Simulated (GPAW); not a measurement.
MnPd in GPAW: convergence with plane-wave cutoff (eV)

The system is MnPd.

```xyz
2
Lattice="2.8770 0.0000 0.0000 0.0000 2.8770 0.0000 0.0000 0.0000 3.5850" Properties=species:S:1:pos:R:3 pbc="T T T"
Pd    1.4385    1.4385    1.7925
Mn    0.0000    0.0000    0.0000
```

* Program: GPAW 26.7.0
* Task: hyperfine couplings
* Functional: PBE
* Potentials or basis: GPAW PAW data sets (gpaw-data 1.2.1), newer versions
* Cutoff: 240 eV
* Basis: pw
* k mesh: 9 × 9 × 8
* Occupations: fermi-dirac, width 0.05 eV
* Spin: collinear spin, ferromagnetic start
* Starting moments: [0.0, 4.0] μB

These are the settings of the first run; the series varies plane-wave cutoff (eV), with any setting tied to it.

Hardware: 1 thread of AMD EPYC 7R43 64-Core Processor (Zen 3), with other jobs on the host.

Problem. The values tried are 240, 300, 370, 450, 530, 600, 720, loosest first. From which on does the largest site moment stay within 0.02 μB of the tightest run that finished?

Solution. From 300 on.

```tsv
plane-wave cutoff (eV)	energy less the tightest run, at zero smearing (meV/atom)	pressure (GPa)	largest site moment (μB)	SCF cycles	CPU time (s)	peak memory (GiB)
240	2411.63	-151.77	3.80	15	44	0.13
300	403.92	-11.79	3.71	15	54	0.15
370	232.21	0.30	3.70	15	67	0.16
450	129.89	-0.92	3.71	15	82	0.19
530	47.88	0.46	3.71	15	81	0.21
600	14.03	1.99	3.72	15	180	0.22
720	0.00	3.06	3.72	15	160	0.26
```

Not settled before the last step: the energy (to 1 meV/atom), the pressure (to 0.1 GPa). The tightest run that finished is the yardstick and may itself not be fully converged.

Caveat, for the tightest run too: the dipolar part lacks the spin inside other atoms' spheres.
